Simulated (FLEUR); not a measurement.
## RuRh: equation of state with SCAN

RuRh:

```
Rh Ru
1.0
     2.70942    0.00000    0.00000
    -1.35471    2.34642    0.00000
     0.00000    0.00000    4.29837
Rh Ru
1 1
Direct
  0.66667 0.33333 0.00000
  0.00000 0.00000 0.50000
```

The cell comes from a database or a generator and needn't be the stable form of this composition.

| Item | Value |
| --- | --- |
| Program | FLEUR MaX-R8.1 (later development tree) |
| Task | equation of state |
| Functional | SCAN |
| Potentials or basis | all-electron |
| Basis | FLAPW |
| Kmax | 4.34 1/bohr |
| k mesh | 11 × 11 × 6 |
| Occupations | fermi-dirac, width 0.05 eV |
| Spin | no spin polarisation |

| Property | Result |
| --- | --- |
| Equilibrium volume | 13.44 Å³/atom |
| Bulk modulus at fixed shape and positions | 326 GPa |

Energy against volume, from the lowest point:
```
volume (Å³/atom)  energy (meV/atom)
          12.843              25.72
          13.117               4.58
          13.663               0.00
          14.210              36.48
          14.483              67.22
```

Caveat: the meta-GGA is that of a development version, with a GGA for the radial functions and cores and without core tails; the cell was scaled at fixed shape and fractional positions, which overstates the stiffness of a crystal with free parameters, most of all of layers and chains.
